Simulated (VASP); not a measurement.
# ZrSe₂: relaxation of the cell

ZrSe₂, P-3m1 (no. 164), 3 atoms in the cell. PBE; PAW potentials Zr_sv_GW, Se_GW (PBE set).

What the run is for: choice of potentials; Relaxation passes: 2.

## Input

INCAR.step1:
```
GGA = PE
ISMEAR = 0
SIGMA = 0.03
LWAVE = F
LCHARG = F
NSW = 60
PREC = Accurate
LASPH = T
LREAL = F
ALGO = Normal
EDIFF = 1E-7
NELM = 120
GGA_COMPAT = F
IBRION = 2
ISIF = 3
EDIFFG = -0.005
NELMIN = 4
ENCUT = 610
EFERMI = MIDGAP
```

INCAR.step3, as INCAR.step1 but for:
```
- NSW = 60
- IBRION = 2
- ISIF = 3
- EDIFFG = -0.005
- NELMIN = 4
+ ISIF = 2
```

KPOINTS:
```
k-points
0
Gamma
  7 7 4
```

POSCAR.step1:
```
ZrSe2
1.0
    3.7980000000      0.0000000000      0.0000000000
   -1.8990000000      3.2891644836      0.0000000000
    0.0000000000      0.0000000000      6.1920000000
Zr Se
1 2
Direct
    0.0000000000      0.0000000000      0.0000000000
    0.6666666667      0.3333333333      0.7500000000
    0.3333333333      0.6666666667      0.2500000000
```

Commands (each step's output is kept before the next begins):
```
cat potpaw_PBE.64/Zr_sv_GW/POTCAR potpaw_PBE.64/Se_GW/POTCAR > POTCAR
cp INCAR.step1 INCAR
cp POSCAR.step1 POSCAR
mpirun -np 1 vasp_std > vasp.out
cp CONTCAR POSCAR
mpirun -np 1 vasp_std > vasp.out
cp CONTCAR POSCAR
cp INCAR.step3 INCAR
mpirun -np 1 vasp_std > vasp.out
```

## Result

- Volume (A^3): 83.958
- Pressure left (GPa): 0.02
- Ionic steps: 29
- SCF steps in all: 257

Ionic steps (each pass sets up its plane waves anew for its first cell):

| Pass | Step | Energy (eV) | Largest force (eV/A) | Volume (A^3/atom) | Pressure (GPa) | SCF steps |
|---|---|---|---|---|---|---|
| 1 | 1 | -21.31041 | 0.2901 | 25.7840 | 1.91 | 15 |
| 1 | 2 | -21.31206 | 0.3496 | 26.9469 | -1.97 | 10 |
| 1 | 3 | -21.32450 | 0.0480 | 26.3746 | -0.18 | 11 |
| 1 | 4 | -21.32764 | 0.0712 | 26.3605 | -0.06 | 9 |
| 1 | 5 | -21.32902 | 0.1020 | 26.3404 | 0.11 | 10 |
| 1 | 6 | -21.33022 | 0.0816 | 26.4104 | 0.16 | 7 |
| 1 | 7 | -21.33293 | 0.0191 | 26.6207 | 0.33 | 9 |
| 1 | 8 | -21.33449 | 0.1069 | 27.0419 | 0.72 | 9 |
| 1 | 9 | -21.33490 | 0.0987 | 27.0988 | 0.64 | 7 |
| 1 | 10 | -21.33586 | 0.0742 | 27.2701 | 0.42 | 9 |
| 2 | 20 | -21.34228 | 0.0158 | 27.6332 | -0.03 | 4 |
| 2 | 21 | -21.34231 | 0.0160 | 27.6402 | -0.02 | 7 |
| 2 | 22 | -21.34236 | 0.0165 | 27.6614 | 0.00 | 8 |
| 2 | 23 | -21.34241 | 0.0172 | 27.7037 | 0.04 | 8 |
| 2 | 24 | -21.34243 | 0.0169 | 27.7186 | 0.03 | 7 |
| 2 | 25 | -21.34249 | 0.0168 | 27.7634 | 0.02 | 7 |
| 2 | 26 | -21.34258 | 0.0163 | 27.8530 | -0.03 | 9 |
| 2 | 27 | -21.34262 | 0.0152 | 28.0326 | -0.10 | 10 |
| 2 | 28 | -21.34263 | 0.0155 | 27.9736 | -0.08 | 9 |
| 2 | 29 | -21.34266 | 0.0025 | 27.9861 | 0.01 | 6 |

The volume after each pass is 27.6021, 27.9861 A^3/atom.

Limits: The layers (or molecules) are held by dispersion, which PBE lacks or has only in part, so their distance isn't the crystal's.

VASP 6.6.1 took 512 s on 1 core (Intel Xeon 6975P-C (Granite Rapids)), a shared host.
